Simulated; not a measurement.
**In2Pt (Damiaoite): single point with PBE**

The system is In2Pt (Damiaoite).

```
Pt In
1.0
     0.00000    3.18200    3.18200
     3.18200    0.00000    3.18200
     3.18200    3.18200    0.00000
Pt In
1 2
Direct
  0.00000 0.00000 0.00000
  0.75000 0.75000 0.75000
  0.25000 0.25000 0.25000
```

```yaml
Program: an electronic-structure code
Task: single point
Functional: PBE
Potentials_or_basis: built-in PAW
Cutoff: "420 eV (not typed: the program's choice for these potentials)"
k_mesh: 7 × 7 × 7
Occupations: gaussian, width 0.012 eV
Spin: no spin polarisation
```

The pressure is 5.6 GPa and the band gap on the k mesh is none (metal or under the smearing width).

Levels at points of the mesh, in eV from the Fermi level:
```
           k point  band 20  band 21  band 22  band 23  band 24  band 25
(0.00, 0.00, 0.00)    -2.92     1.03     4.42     4.42     4.42     4.73
```

Wall time 1.1 s on 2 threads of Arm Neoverse V2, with other jobs on the host, peak memory 0.34 GiB.

The run has no spin-orbit coupling, so splittings on Pt are missing.
